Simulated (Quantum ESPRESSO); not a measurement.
Crystal: TaRu.

```
Ta Ru
1.0
     3.05300    0.00000    0.00000
     0.00000    3.05300    0.00000
     0.00000    0.00000    3.38900
Ta Ru
1 1
Direct
  0.50000 0.50000 0.50000
  0.00000 0.00000 0.00000
```

Base run:

- Program: Quantum ESPRESSO 7.5
- Functional: PBEsol
- Potentials or basis: PseudoDojo 0.4.1 SR PBEsol standard
- Cutoff: 1143 eV
- Density cutoff: 4572 eV
- k mesh: 9 × 9 × 8
- Occupations: fermi-dirac, width 0.05 eV
- Spin: no spin polarisation

Its results: band gap on the k mesh none (metal or under the smearing width); pressure -4.8 GPa.

Question: The run is repeated on the same cell with these changes: potentials or basis from PseudoDojo 0.4.1 SR PBEsol standard to GBRV 1.5 PBEsol; cutoff from 1143 eV to 762 eV; density cutoff from 4572 eV to 6095 eV. What comes out?

Answer: Band gap on the k mesh none (metal or under the smearing width); pressure -5.3 GPa.

Not every run made on this cell is shown here.

Of two timed runs behind this (PBEsol band structure; inputs of 2 atoms), the shorter needed 41 s of wall time and the longer 55 s, on 2 MPI ranks of Intel Xeon Platinum 8259CL (Skylake/Cascade Lake). The hosts were shared, so the times are rough.
